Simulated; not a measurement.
# CsSbWO₆: ¹⁷O NMR of the central transition

Cell: a Materials Project structure (computed, not necessarily an observed phase).

Space group Imma (No. 74); a = 7.3274, b = 7.4339, c = 10.5021 Å.

```
site  Wyckoff  site symmetry       x       y       z
  Cs       4e            mm2  0.5000  0.2500  0.3772
  Sb       4d          .2/m.  0.2500  0.7500  0.2500
   W       4b          2/m..  0.5000  0.5000  0.0000
  O7       4e            mm2  0.5000  0.7500  0.3235
  O8       4e            mm2  0.5000  0.7500  0.9417
  O9      16j              1  0.1877  0.4423  0.6229
```

One atom of each set is listed; the run and its k-mesh use a cell of 18 atoms with edges of 7.40, 7.40, 7.40 Å.

The numbers come from a DFT calculation (PBE, plane waves and PAW, scalar-relativistic, 420 eV cutoff, Γ-centred 5×5×5 k-points, Fermi–Dirac smearing 0.02 eV).

¹⁷O has I = 5/2 and Q = -25.58 mb (Pyykkö 2018); at 28.2 T its Larmor frequency is ν₀ = 162.8 MHz. Only the quadrupole interaction is simulated: positions count from each site's isotropic chemical shift, and J coupling is left out, as are shift anisotropy and dipolar coupling, which fast spinning averages.

Simulated pattern of one O site (fast magic-angle spinning, Gaussian broadening 0.05 kHz):

```csv
offset (kHz),height
-2.521,0
-2.458,0
-2.395,4
-2.332,7
-2.269,7
-2.206,7
-2.143,7
-2.080,7
-2.017,7
-1.954,8
-1.891,8
-1.828,8
-1.766,8
-1.703,10
-1.640,30
-1.577,43
-1.514,50
-1.451,65
-1.388,90
-1.325,69
-1.262,59
-1.199,54
-1.136,51
-1.073,50
-1.010,50
-0.947,50
-0.884,51
-0.821,52
-0.758,55
-0.695,58
-0.632,65
-0.569,78
-0.506,100
-0.443,78
-0.380,65
-0.317,58
-0.254,50
-0.191,15
-0.129,0
-0.066,0
```

Problem. Which |C_Q| and η does the pattern imply?

Solution. The pattern spans 2.20 kHz before broadening and its centre of gravity is at -0.970 kHz, which fixes P_Q; the places of the horns and steps fix η. That gives P_Q = 5.13 MHz, |C_Q| = 5.09 MHz and η = 0.22, the values that the calculation gives site O9 (1 W at 1.93 Å, 1 Sb at 2.01 Å, angle 140°; also 1 Cs at 3.24 Å). The other sites have |C_Q| = 7.47, 2.22 MHz. The sign of C_Q can't be read from the pattern.

The largest force is 0.6 eV/Å, so the atoms aren't at the calculated equilibrium and relaxing them would move these values. Without spin–orbit coupling the gradients at and beside W can be off by some per cent, at some sites by more.

Time and hardware: the run behind this (18 atoms in its input) took 55 s on one thread of Intel Xeon Platinum 8488C (Sapphire Rapids). The command was `dft run input.yaml --threads 1 --pin off --max-ram 2560MiB --backend cpu --events-out ev --progress --plain --runs-dir out`. The host was shared, so the time is rough. The program was a development build.
